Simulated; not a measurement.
The system is SnP.

```
Sn P
1.0
     0.00000    2.77934    2.77934
     2.77934    0.00000    2.77934
     2.77934    2.77934    0.00000
Sn P
1 1
Direct
  0.50000 0.50000 0.50000
  0.00000 0.00000 0.00000
```

The cell comes from a database or a generator and needn't be the stable form of this composition.

- Program: an electronic-structure code
- Task: single point
- Functional: PBE
- Potentials or basis: built-in PAW
- Cutoff: 420 eV (not typed: the program's choice for these potentials)
- k mesh: 8 × 8 × 8
- Occupations: fermi-dirac, width 0.05 eV
- Spin: no spin polarisation

On this cell: pressure 1.3 GPa; largest force zero by symmetry; band gap on the k mesh none (metal or under the smearing width).

The same run follows on a disturbed copy (atoms moved at random, drawn with an rms of 0.05 Å):

```
CELL_PARAMETERS angstrom
0.00000 2.77934 2.77934
2.77934 0.00000 2.77934
2.77934 2.77934 0.00000
ATOMIC_POSITIONS crystal
Sn 0.50049 0.49695 0.49559
P 0.98547 0.02026 0.00592
```

Problem. What changes?

Solution. The energy (extrapolated to zero smearing) moves by +3.8 meV/atom; pressure 1.6 GPa; largest force 0.164 eV/Å; band gap on the k mesh none (metal or under the smearing width).

Forces in eV/Å, atoms in the order of the input:
```
Sn   0.159 -0.019  0.034
P   -0.159  0.019 -0.034
```

Stress tensor (GPa, compression positive):
```
 2.35 -0.03  0.05
-0.03  1.21 -0.01
 0.05 -0.01  1.26
```

Run times: of two timed runs behind this (PBE single point; inputs of 2 atoms), the shorter took 2.2 s of wall time and the longer 16 s, on one thread of Intel Xeon at 2.3 GHz. Launch command: `dft run input.yaml --threads 1 --pin off --max-ram 3584MiB --backend cpu --events-out ev --progress --plain --runs-dir out`. The hosts were shared, and the program was a development build.
